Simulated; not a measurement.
NaVCdO₄: Coordination and ¹⁷O quadrupole coupling

Cell: a computed structure from the Materials Project (it need not be an observed phase), atoms as given.

```cif
data_NaVCdO4
_symmetry_space_group_name_H-M 'Cmcm'
_symmetry_Int_Tables_number 63
_cell_length_a 5.8250
_cell_length_b 9.1448
_cell_length_c 7.0336
_cell_angle_alpha 90.000
_cell_angle_beta 90.000
_cell_angle_gamma 90.000
loop_
_atom_site_label
_atom_site_type_symbol
_atom_site_symmetry_multiplicity
_atom_site_Wyckoff_symbol
_atom_site_fract_x
_atom_site_fract_y
_atom_site_fract_z
Na Na 4 c 0.5000 0.1818 0.2500
V V 4 c 0.5000 0.1495 0.7500
Cd Cd 4 a 0.0000 0.0000 0.5000
O7 O 8 g 0.7423 0.9638 0.2500
O11 O 8 f 0.5000 0.2574 0.5548
```

One atom of each set is listed; the run and its k-mesh use a cell of 14 atoms with edges of 5.42, 5.42, 7.03 Å.

Level of theory: DFT, r2SCAN, plane waves and PAW, scalar-relativistic, 500 eV cutoff, Γ-centred 4×4×3 k-points, Fermi–Dirac smearing 0.02 eV.

Q(¹⁷O) = -25.58 mb.

Problem. Order the O environments from the weakest to the strongest quadrupole coupling.
A. O7: 1 V at 1.75 Å; also 2 Cd at 2.34 Å, 2 Na at 2.44–2.98 Å
B. O11: 1 V at 1.69 Å; also 1 Cd at 2.25 Å, 1 Na at 2.25 Å

Solution. A (1.38 MHz, η = 0.99), B (1.72 MHz, η = 0.03).

Like point charges on the first shell alone (each adding as 1/d³) would give the same order.

The largest force is 0.4 eV/Å, so the atoms aren't at the calculated equilibrium and relaxing them would move these values.

Run time: the run behind this (14 atoms in its input) took 36 s of wall time on one thread of Arm Neoverse V2. Command: `dft run input.yaml --threads 1 --pin off --max-ram 2560MiB --backend cpu --events-out ev --progress --plain --runs-dir out`. The host was shared, and the program was a development build.
